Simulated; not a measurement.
Runs of the program on Sr2CuO3. It takes space group Immm (No. 71, orthorhombic). The conventional cell has a = 3.485 Å, b = 3.912 Å, c = 12.688 Å, α = 90.00°, β = 90.00°, γ = 90.00°. Sr (site symmetry mm2) is surrounded by 7 O at 2.52 to 2.62 Å. Around Cu (site symmetry mmm) lie 4 O at 1.95 to 1.96 Å. Around O (site symmetry mmm) lie 2 Cu at 1.96 Å. Around O (site symmetry mm2) lie 1 Cu at 1.95 Å.

```tsv
task	level	spin	cell	k mesh	points for each segment of the path	gap on the mesh (eV)	pressure (GPa)	relaxed volume (Å³/atom)	largest force (eV/Å)
band structure	LDA	SOC, no magnetisation	as given	7 × 7 × 7	14	none	(a)	-	(b)
relaxation of cell and atoms	LDA	off	relaxed	10 × 10 × 10	-	-	0.0	13.67	-
band structure	PBEsol	off	as given	10 × 10 × 10	14	none	-2.1	-	(c)
band structure	LDA	off	as given	10 × 10 × 10	14	none	-6.3	-	0.19
relaxation of cell and atoms	PBEsol	off	relaxed	10 × 10 × 10	-	-	0.0	14.18	-
```

Alike in all rows: potentials or basis built-in PAW; cutoff (eV) 420; smearing fermi-dirac 0.05 eV.

**Question.** Estimate the missing entries.

**Answer.** (a) -6.2; (b) 0.18; (c) 0.16.

Caveats: the PAW data sets come from PBE, with cores solved anew for the run's functional, which leaves a small shift of forces and pressure; semilocal functionals often make such compounds metallic where correlation or magnetic order opens a gap, which also shifts bond lengths (some runs); the plane-wave basis is chosen anew once the cell has moved, so the energies of steps on either side of that aren't comparable (some runs); an odd number of electrons without spin polarisation forces a metal (some runs); a magnetic or distorted state may lie lower (some runs).

A k mesh can miss the band edges, and rows without SOC leave out spin-orbit coupling on Sr.

A gap of «none» marks a metal or a gap under the smearing width.

Runs at the PBE level aren't shown here.

Wall-clock times with 6 atoms in the input: LDA band structure, 20 s; PBEsol band structure, 20 s; LDA cell relaxation, 77 s; PBEsol cell relaxation, 82 s; LDA band structure with spin-orbit coupling, 2.4 min. They ran on 2 threads of Intel Xeon Platinum 8488C (Sapphire Rapids). Launch command: `dft run input.yaml --threads 2 --pin off --max-ram 5632MiB --backend cpu --events-out ev --progress --plain --runs-dir out`. This isn't a like-for-like benchmark. The hosts were shared, so the times are rough. The program was a development build.
